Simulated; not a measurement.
SnS2 (Berndtite-2T):

```
Sn S
1.0
     3.63900    0.00000    0.00000
    -1.81950    3.15147    0.00000
     0.00000    0.00000    5.86800
Sn S
1 2
Direct
  0.00000 0.00000 0.00000
  0.66667 0.33333 0.75000
  0.33333 0.66667 0.25000
```

Base run:

```yaml
Program: an electronic-structure code
Functional: LDA
Potentials_or_basis: all-electron LAPW, scalar-relativistic
Cutoff: 219 eV (chosen from the basis error)
Basis_error_allowed: 0.002 eV/atom
k_mesh: 8 × 8 × 5
Occupations: fermi-dirac, width 0.05 eV
Spin: no spin polarisation
```

Its results: band gap on the k mesh 1.28 eV, indirect (least direct gap 1.73 eV); pressure -0.7 GPa.

Question: The run is repeated on the same cell with these changes: functional from LDA to PBEsol. What comes out?

Answer: Band gap on the k mesh 1.37 eV, indirect (least direct gap 1.87 eV); pressure 1.2 GPa.

PBEsol binds less tightly than LDA, so the same cell stands under more pressure.

Caveats: spin-orbit coupling is left out, which moves the levels of the heavy elements; this functional lacks dispersion, which binds the layers, so the pressure and a relaxed spacing across them are unreliable (some runs).

A k mesh can miss the band edges.

Wall times with 3 atoms in the input: LDA band structure, 11 s; PBEsol band structure, 12 s. They ran on 2 threads of Arm Neoverse V1. Launch command: `dft run input.yaml --threads 2 --pin off --max-ram 8192MiB --backend cpu --events-out ev --progress --plain --runs-dir out`. This isn't a like-for-like benchmark. The hosts were shared, and the program was a development build.
